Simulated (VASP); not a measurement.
Ta2O5:

```
Ta O
1.0
     3.67700    0.00000    0.00000
     0.00000    3.89700    0.00000
     0.00000    0.00000    6.21700
Ta O
2 5
Direct
  0.50000 0.00000 0.50000
  0.00000 0.00000 0.00000
  0.00000 0.00000 0.31900
  0.00000 0.00000 0.68100
  0.50000 0.50000 0.50000
  0.50000 0.00000 0.00000
  0.00000 0.50000 0.00000
```

```yaml
Program: VASP 6.6.1
Task: relaxation of cell and atoms
Functional: PBE
Potentials_or_basis: VASP PAW PBE potentials, release 64 (Ta_pv, O)
Cutoff: 600 eV
k_mesh: 8 × 8 × 5
Occupations: fermi-dirac, width 0.05 eV
Spin: no spin polarisation
```

At the start: pressure 9.2 GPa; volume 12.73 Å³/atom.

Question: Where does the relaxation end?

Answer: Over 9 steps the energy falls by 34.7 meV/atom and the volume is 13.40 Å³/atom (+5.3 %); space group Pmmm (No. 47, to 0.05 Å).

The path:
| step | energy change (eV) | largest force (eV/Å) | pressure (GPa) | volume (Å³) |
| --- | --- | --- | --- | --- |
| 1 | 0.0000 | 0.8738 | 9.22 | 89.09 |
| 2 | 0.0405 | 1.0204 | -10.19 | 98.76 |
| 3 | -0.2015 | 0.2937 | -1.23 | 93.44 |
| 4 | -0.2368 | 0.1695 | 1.63 | 93.29 |
| 5 | -0.2394 | 0.1924 | 0.99 | 93.32 |
| 6 | -0.2392 | 0.0657 | -1.04 | 94.25 |
| 7 | -0.2426 | 0.0643 | -0.02 | 93.78 |
| 8 | -0.2428 | 0.0263 | -0.04 | 93.80 |
| 9 | -0.2428 | 0.0033 | -0.03 | 93.79 |

Final structure:
```yaml
crystal:
  lattice:
    - [3.69716, 0.00000, 0.00000]
    - [0.00000, 3.88856, 0.00000]
    - [0.00000, 0.00000, 6.52386]
  atoms:
    - { symbol: Ta, position: [0.50000, 0.00000, 0.50000] }
    - { symbol: Ta, position: [0.00000, 0.00000, 0.00000] }
    - { symbol: O, position: [0.00000, 0.00000, 0.32036] }
    - { symbol: O, position: [0.00000, 0.00000, 0.67964] }
    - { symbol: O, position: [0.50000, 0.50000, 0.50000] }
    - { symbol: O, position: [0.50000, 0.00000, 0.00000] }
    - { symbol: O, position: [0.00000, 0.50000, 0.00000] }
```

The PBE cell relaxation behind this (7 atoms in its input) took 19 min of wall time on one MPI rank of Intel Xeon Platinum 8488C (Sapphire Rapids). The command was `mpirun -np 1 vasp_std > vasp.out`. The host was shared with other jobs, which can slow a run.
